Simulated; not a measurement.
**AgAu under pressure**

Computed with DFT PBE, scalar-relativistic, plane waves, PAW. (420 eV cutoff, 18×18×10 k-mesh, Gaussian smearing of 0.10 eV, no spin polarisation)

Starting point, cell and atoms relaxed:

```xyz
2
Lattice="2.9302 0.0000 0.0000 -1.4651 2.5376 0.0000 0.0000 0.0000 4.8147" Properties=species:S:1:pos:R:3 pbc="T T T"
Ag    0.0000    0.0000    2.4073
Au    1.4651    0.8459    0.0000
```

Cell and atoms are relaxed at each pressure within the symmetry of the start, at zero temperature, so transitions that lower the symmetry aren't seen. The k-mesh given is that at zero pressure and may differ at others. a, b and c are the lengths of the cell vectors above. ΔH is E + PV over the energy at zero pressure.

Spin–orbit coupling is left out, which can shift energies with elements as heavy as these.

```csv
P (GPa),V (Å³/atom),V/V0,a (Å),b (Å),c (Å),ΔH (eV/atom)
-3,18.43,1.030,2.958,2.958,4.865,-0.340
0,17.90,1.000,2.930,2.930,4.815,0.000
3,17.46,0.976,2.906,2.906,4.775,0.331
8,16.87,0.942,2.873,2.873,4.718,0.866
15,16.21,0.906,2.836,2.836,4.655,1.588
30,15.19,0.848,2.775,2.775,4.555,3.055
60,13.87,0.775,2.691,2.691,4.424,5.765
```

Timing: 7 of the runs behind this (inputs of 2 atoms) took 25 to 55 s of wall time each (median 30 s), on one thread (processor not recorded). For example: PBE cell relaxation, 55 s. The program was a development build.
